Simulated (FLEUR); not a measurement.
# HfS2 (P-3m1) in FLEUR: a series of runs, part 2 of 2

FLEUR MaX-R8.1 (later development tree).

## 3. Band structure, LDA (von Barth-Hedin)

Changes to inp.xml since step 2:

```diff
@@ -6,8 +6,8 @@
    <calculationSetup>
-      <cutoffs Kmax="5.3" Gmax="16.4" GmaxXC="16.4" numbands="150"/>
+      <cutoffs Kmax="5.3" Gmax="16.4" GmaxXC="16.4" numbands="0"/>
       <scfLoop itmax="60" minDistance="0.00001" maxIterBroyd="15" imix="Anderson" alpha="0.05" precondParam="0.0" spinf="2.0" sdNocoIR="T"/>
       <coreElectrons ctail="T" frcor="F" kcrel="0" coretail_lmax="0"/>
-      <xcFunctional name="Rpbe" relativisticCorrections="F"/>
+      <xcFunctional name="bh" relativisticCorrections="F"/>
       <magnetism jspins="1"/>
-      <soc l_soc="T" theta="0.0" phi="0.0" spav="F"/>
+      <soc l_soc="F" theta="0.0" phi="0.0" spav="F"/>
       <expertModes spex="0" secvar="F"/>
```

The input, crystal.txt:

```
HfS2
&input cartesian=F /
3.6396641800  0.0000000000  0.0000000000
-1.8198320900  3.1520416411  0.0000000000
0.0000000000  0.0000000000  6.0555624700
1.8897261246
1.0 1.0 1.0

3
72 0.0000000000  0.0000000000  0.0000000000
16 0.3333333333  0.6666666667  0.2360479500
16 0.6666666667  0.3333333333  0.7639520500

&kpt div1=8 div2=8 div3=5 gamma=T /
```

Changes to inp.xml (bands) since step 2:

```diff
@@ -6,8 +6,8 @@
    <calculationSetup>
-      <cutoffs Kmax="5.3" Gmax="16.4" GmaxXC="16.4" numbands="150"/>
+      <cutoffs Kmax="5.3" Gmax="16.4" GmaxXC="16.4" numbands="0"/>
       <scfLoop itmax="60" minDistance="0.00001" maxIterBroyd="15" imix="Anderson" alpha="0.05" precondParam="0.0" spinf="2.0" sdNocoIR="T"/>
       <coreElectrons ctail="T" frcor="F" kcrel="0" coretail_lmax="0"/>
-      <xcFunctional name="Rpbe" relativisticCorrections="F"/>
+      <xcFunctional name="bh" relativisticCorrections="F"/>
       <magnetism jspins="1"/>
-      <soc l_soc="T" theta="0.0" phi="0.0" spav="F"/>
+      <soc l_soc="F" theta="0.0" phi="0.0" spav="F"/>
       <expertModes spex="0" secvar="F"/>
```

Potentials or basis: all-electron, FLAPW.

Run with:

```console
$ inpgen -f crystal.txt -profile fastHighL
$ # inp.xml edited to the form shown
$ fleur_MPI
$ fleur_MPI   # second run, on inp.xml (bands)
```

It took 9 min on 1 thread of Arm Neoverse V1, shared host; peak memory 0.13 GiB.

It converged, with:

```
Free energy                                           : -432299.2915 eV
Band gap on the k mesh                                : 1.05 eV, indirect (least direct gap 1.76 eV)
Band gap along the path                               : 1.02 eV, indirect (least direct gap 1.82 eV)
Valence electrons inside the program's atomic spheres : Hf 23.89; S 3.41 (radii Hf 2.59, S 1.85 bohr)
```

Levels at the corners of the path, in eV from the valence-band top:
```tsv
point	band 16	band 17	band 18	band 19	band 20	band 21	band 22	band 23
Γ	-2.80	-0.06	-0.03	-0.03	1.85	1.85	2.52	5.20
M	-2.48	-2.45	-1.78	-1.24	1.17	3.87	3.87	6.15
K	-3.51	-2.06	-2.06	-1.64	2.43	3.59	3.59	5.57
Γ	-2.80	-0.06	-0.03	-0.03	1.85	1.85	2.52	5.20
A	-2.77	-1.67	-0.12	-0.12	1.82	1.82	2.78	5.81
L	-2.59	-2.33	-1.06	-0.90	1.02	3.86	3.91	5.65
H	-3.66	-2.07	-1.78	-1.78	2.60	3.29	3.29	6.11
A	-2.77	-1.67	-0.12	-0.12	1.82	1.82	2.78	5.81
L	-2.59	-2.33	-1.06	-0.90	1.02	3.86	3.91	5.65
M	-2.48	-2.45	-1.78	-1.24	1.17	3.87	3.87	6.15
K	-3.51	-2.06	-2.06	-1.64	2.43	3.59	3.59	5.57
H	-3.66	-2.07	-1.78	-1.78	2.60	3.29	3.29	6.11
```

Core levels (eV from the Fermi level):
| atom | levels |
| --- | --- |
| 1 Hf | 1s1/2 -65140.4, 2s1/2 -11130.3, 2p1/2 -10633.0, 2p3/2 -9442.4, 3s1/2 -2531.6, 3p1/2 -2310.8, 3p3/2 -2055.7, 4s1/2 -505.4, 3d3/2 -1680.8, 3d5/2 -1625.2, 4p1/2 -414.9, 4p3/2 -356.3, 4d3/2 -207.5, 4d5/2 -196.7 |
| 2 S | 1s1/2 -2389.3, 2s1/2 -203.4, 2p1/2 -149.9, 2p3/2 -148.7 |
| 3 S | 1s1/2 -2389.3, 2s1/2 -203.4, 2p1/2 -149.9, 2p3/2 -148.7 |

Caveat: spin-orbit coupling is left out, which moves the levels of the heavy elements.

## 4. Equation of state, LDA (von Barth-Hedin), 21.77 Å³/atom (volume scaled by 0.94)

Changes to inp.xml since step 3:

```diff
@@ -6,3 +6,3 @@
    <calculationSetup>
-      <cutoffs Kmax="5.3" Gmax="16.4" GmaxXC="16.4" numbands="0"/>
+      <cutoffs Kmax="5.44" Gmax="16.9" GmaxXC="16.9" numbands="0"/>
       <scfLoop itmax="60" minDistance="0.00001" maxIterBroyd="15" imix="Anderson" alpha="0.05" precondParam="0.0" spinf="2.0" sdNocoIR="T"/>
@@ -24,3 +24,3 @@
       <xi:include xmlns:xi="http://www.w3.org/2001/XInclude" href="sym.xml"> </xi:include>
-      <bulkLattice scale="1.0">
+      <bulkLattice scale="0.9795861087">
          <bravaisMatrix>
@@ -34,3 +34,3 @@
       <species name="Hafnium (Hf)" element="Hf" atomicNumber="72">
-         <mtSphere radius="2.59" gridPoints="857" logIncrement="0.016"/>
+         <mtSphere radius="2.52" gridPoints="857" logIncrement="0.016"/>
          <atomicCutoffs lmax="10" lnonsphr="8"/>
@@ -49,3 +49,3 @@
       <species name="Sulfur (S)" element="S" atomicNumber="16">
-         <mtSphere radius="1.85" gridPoints="613" logIncrement="0.019"/>
+         <mtSphere radius="1.8" gridPoints="613" logIncrement="0.019"/>
          <atomicCutoffs lmax="8" lnonsphr="6"/>
```

Run with:

```console
$ inpgen -f crystal.txt -profile fastHighL
$ # inp.xml edited to the form shown
$ fleur_MPI
```

It took 11 min on 1 thread of Arm Neoverse V1, shared host; peak memory 0.14 GiB.

The run converged. Its results:

```
Free energy                                           : -432299.3309 eV
Band gap on the k mesh                                : 0.97 eV, indirect (least direct gap 1.72 eV)
Valence electrons inside the program's atomic spheres : Hf 23.82; S 3.25 (radii Hf 2.52, S 1.8 bohr)
```

Caveat: spin-orbit coupling is left out, which moves the levels of the heavy elements; an odd mesh through Γ misses points on the zone boundary, where band edges often lie.

## 5. Equation of state, LDA (von Barth-Hedin), 22.23 Å³/atom (volume scaled by 0.96)

Changes to inp.xml since step 4:

```diff
@@ -24,3 +24,3 @@
       <xi:include xmlns:xi="http://www.w3.org/2001/XInclude" href="sym.xml"> </xi:include>
-      <bulkLattice scale="0.9795861087">
+      <bulkLattice scale="0.9864848297">
          <bravaisMatrix>
```

Run with:

```console
$ inpgen -f crystal.txt -profile fastHighL
$ # inp.xml edited to the form shown
$ fleur_MPI
```

Wall time 10 min (1 thread of Arm Neoverse V1, shared host); peak memory 0.14 GiB.

Results (log left out):

```
Free energy                                           : -432299.3356 eV
Band gap on the k mesh                                : 1.00 eV, indirect (least direct gap 1.74 eV)
Valence electrons inside the program's atomic spheres : Hf 23.77; S 3.25 (radii Hf 2.52, S 1.8 bohr)
```

Caveat: spin-orbit coupling is left out, which moves the levels of the heavy elements; an odd mesh through Γ misses points on the zone boundary, where band edges often lie.

## 6. Equation of state, LDA (von Barth-Hedin), 23.16 Å³/atom

Changes to inp.xml since step 5:

```diff
@@ -24,3 +24,3 @@
       <xi:include xmlns:xi="http://www.w3.org/2001/XInclude" href="sym.xml"> </xi:include>
-      <bulkLattice scale="0.9864848297">
+      <bulkLattice scale="1.0000000000">
          <bravaisMatrix>
```

Potentials or basis: all-electron, FLAPW.

Run with:

```console
$ inpgen -f crystal.txt -profile fastHighL
$ # inp.xml edited to the form shown
$ fleur_MPI
```

It took 12 min on 1 thread of Arm Neoverse V1, shared host; peak memory 0.15 GiB.

Results (log left out):

```
Free energy                                           : -432299.2914 eV
Band gap on the k mesh                                : 1.05 eV, indirect (least direct gap 1.76 eV)
Valence electrons inside the program's atomic spheres : Hf 23.69; S 3.23 (radii Hf 2.52, S 1.8 bohr)
```

Caveat: spin-orbit coupling is left out, which moves the levels of the heavy elements; an odd mesh through Γ misses points on the zone boundary, where band edges often lie.

## 7. Equation of state, LDA (von Barth-Hedin), 24.08 Å³/atom (volume scaled by 1.04)

Changes to inp.xml since step 6:

```diff
@@ -24,3 +24,3 @@
       <xi:include xmlns:xi="http://www.w3.org/2001/XInclude" href="sym.xml"> </xi:include>
-      <bulkLattice scale="1.0000000000">
+      <bulkLattice scale="1.0131594038">
          <bravaisMatrix>
```

Run with:

```console
$ inpgen -f crystal.txt -profile fastHighL
$ # inp.xml edited to the form shown
$ fleur_MPI
```

Run time: 11 min. Hardware: 1 thread of Arm Neoverse V1, shared host; peak memory 0.15 GiB.

The run converged. Its results:

```yaml
Free_energy: -432299.1871 eV
Band_gap_on_the_k_mesh: 1.08 eV, indirect (least direct gap 1.77 eV)
Valence_electrons_inside_the_program's_atomic_spheres: Hf 23.62; S 3.21 (radii Hf 2.52, S 1.8 bohr)
```

Caveat: spin-orbit coupling is left out, which moves the levels of the heavy elements; an odd mesh through Γ misses points on the zone boundary, where band edges often lie.

## 8. Equation of state, LDA (von Barth-Hedin), 24.55 Å³/atom (volume scaled by 1.06)

Changes to inp.xml since step 7:

```diff
@@ -24,3 +24,3 @@
       <xi:include xmlns:xi="http://www.w3.org/2001/XInclude" href="sym.xml"> </xi:include>
-      <bulkLattice scale="1.0131594038">
+      <bulkLattice scale="1.0196128224">
          <bravaisMatrix>
```

Run with:

```console
$ inpgen -f crystal.txt -profile fastHighL
$ # inp.xml edited to the form shown
$ fleur_MPI
```

Wall time 10 min (1 thread of Arm Neoverse V1, shared host); peak memory 0.15 GiB.

It converged, with:

```
Free energy                                           : -432299.1162 eV
Band gap on the k mesh                                : 1.10 eV, indirect (least direct gap 1.77 eV)
Valence electrons inside the program's atomic spheres : Hf 23.59; S 3.20 (radii Hf 2.52, S 1.8 bohr)
```

Caveat: spin-orbit coupling is left out, which moves the levels of the heavy elements; an odd mesh through Γ misses points on the zone boundary, where band edges often lie.

## 9. Equation of state, LDA (von Barth-Hedin)

Potentials or basis: all-electron, FLAPW.

No new run: the results of the series are fitted here.

What came out:

```
Equilibrium volume                        : 22.11 Å³/atom
Bulk modulus at fixed shape and positions : 104 GPa
Pressure derivative of the bulk modulus   : 4.1 (rough: it moves with the points fitted)
```

Energy against volume, from the lowest point:
| volume (Å³/atom) | energy (meV/atom) |
| --- | --- |
| 21.768 | 1.55 |
| 22.231 | 0.00 |
| 23.157 | 14.74 |
| 24.084 | 49.48 |
| 24.547 | 73.13 |

Caveat: the cell was scaled at fixed shape and fractional positions, which overstates the stiffness of a crystal with free parameters, most of all of layers and chains. The run has no spin-orbit coupling, so splittings on Hf are missing.

## 10. The runs side by side

| task | level | spin | k mesh | gmax | muffin-tin radii | max iterations | mixing factor | mixer | kmax | gap on the mesh (eV) |
| --- | --- | --- | --- | --- | --- | --- | --- | --- | --- | --- |
| band structure | RPBE | SOC, no magnetisation | 6 × 6 × 4 | 16.4 1/bohr | Hf 2.59, S 1.85 bohr | 60 | 0.05 | Anderson | 5.3 1/bohr | 1.36 |
| band structure | LDA (von Barth-Hedin) | off | 8 × 8 × 5 | 16.4 1/bohr | Hf 2.59, S 1.85 bohr | 60 | 0.05 | Anderson | 5.3 1/bohr | 1.05 |
| equation of state | LDA (von Barth-Hedin) | off | 8 × 8 × 5 | 16.9 1/bohr | Hf 2.52, S 1.8 bohr | - | - | - | 5.44 1/bohr | - |

Alike in all rows: potentials or basis all-electron, FLAPW; cell as given; smearing fermi-dirac 0.05 eV.

Caveats: spin-orbit coupling is added in second variation on a limited number of bands (some runs); this functional lacks dispersion, which binds the layers, so the pressure and a relaxed spacing across them are unreliable (some runs); spin-orbit coupling is left out, which moves the levels of the heavy elements (some runs); the cell was scaled at fixed shape and fractional positions, which overstates the stiffness of a crystal with free parameters, most of all of layers and chains (some runs).

Compare energies only between runs with the same functional and basis.

## 11. Against experiment

Step 2. Against the measured gap of HfS2, 1.96 eV (indirect; quoted in “Stress-Tuned Optical Transitions in Layered 1T-MX2 (M= Hf, Zr, Sn; X= S, Se) Crystals”, 2022, arxiv:2210.12074), the calculated 1.36 eV is off by -0.60 eV. The value is that of RPBE, without temperature or zero-point motion. Semilocal functionals fall short of measured gaps as a rule. The cell is a database's relaxed one, not the measured one, which moves gaps too.

Step 3. Against the measured gap of HfS2, 1.96 eV (indirect; quoted in “Stress-Tuned Optical Transitions in Layered 1T-MX2 (M=Hf, Zr, Sn; X=S, Se) Crystals”, 2022, pmc:9565717), the calculated 1.02 eV is off by -0.94 eV. Spin-orbit coupling on Hf is left out. The value is that of LDA (von Barth-Hedin), without temperature or zero-point motion. The cell is a database's relaxed one, not the measured one, which moves gaps too.
